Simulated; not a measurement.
## MoPt: the effect of functional

MoPt:

```xyz
2
Lattice="2.8586 0.0000 0.0000 -1.4293 2.4756 0.0000 0.0000 0.0000 4.5867" Properties=species:S:1:pos:R:3 pbc="T T T"
Pt    0.0000    1.6504    2.2933
Mo    1.4293    0.8252    0.0000
```

The cell comes from a database or a generator and needn't be the stable form of this composition.

The cell isn't the ideal one: volume scaled by 1.04.

Alike in all runs:

- Program: an electronic-structure code
- Task: single point
- Potentials or basis: all-electron LAPW, scalar-relativistic
- Cutoff: 252 eV (chosen from the basis error)
- Basis error allowed: 0.001 eV/atom
- k mesh: 11 × 11 × 6
- Occupations: fermi-dirac, width 0.05 eV
- Spin: no spin polarisation

Question: One run gave: pressure -23.9 GPa. Which functional did it use?
A. PBEsol
B. r2SCAN
C. LDA

Answer: C.

```csv
functional,pressure (GPa)
LDA,-23.9
PBEsol,-19.5
r2SCAN,-15.5
```

Wall-clock times with 2 atoms in the input: LDA single point, 94 s; PBEsol single point, 95 s; r2SCAN single point, 1.8 min. They ran on one thread of Arm Neoverse N1. Each time covers all that its run computed. The hosts were shared with other jobs. The program was a development build.
